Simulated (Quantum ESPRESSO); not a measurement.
Runs of Quantum ESPRESSO 7.5 on PrBi. Symmetry: Fm-3m, No. 225, cubic system. Conventional cell: a = 6.448 Å, b = 6.448 Å, c = 6.448 Å, α = 90.00°, β = 90.00°, γ = 90.00°. Bi (site symmetry m-3m) has 6 Pr at 3.22 Å as nearest neighbours. Pr (site symmetry m-3m) has 6 Bi at 3.22 Å as nearest neighbours. 

```csv
level,U,hubbard projectors,gap on the mesh (eV),pressure (GPa),moment (μB)
PBEsol,-,ortho-atomic,none,-1.2,2.00
PBEsol+U,Pr f U = 4 eV,atomic,none,-1.0,2.03
PBEsol+U,Pr f U = 3 eV,atomic,none,-0.7,(b)
PBEsol+U,Pr f U = 6 eV,atomic,none,-1.1,(c)
PBEsol+U,Pr f U = 1 eV,atomic,none,-1.0,(a)
```

Alike in all rows: task single point; potentials or basis SSSP 1.3 efficiency PBE; spin collinear, ferromagnetic start; cell as given; k mesh 7 × 7 × 7; cutoff (eV) 748; smearing fermi-dirac 0.05 eV.

Problem. Estimate the missing entries.

Solution. (a) 2.02; (b) 2.04; (c) 2.01.

Caveats: the potentials were made for another functional, which shifts forces and pressure; the magnetic or orbital state may not be the lowest; spin-orbit coupling is left out, which moves the levels of the heavy elements; without U or exact exchange the f levels are misplaced, which can close gaps and shift moments and volumes (some runs).

A k mesh can miss the band edges, and the runs leave out spin-orbit coupling on Bi, Pr.

A gap of «none» marks a metal or a gap under the smearing width.

Wall times with 2 atoms in the input: PBEsol single point, 3.5 min; PBEsol+U single point (4 runs), 4.7 to 6 min each. They ran on one thread of Arm Neoverse V1. The times give a sense of scale, and aren't a controlled comparison. The hosts were shared, so the times are rough.
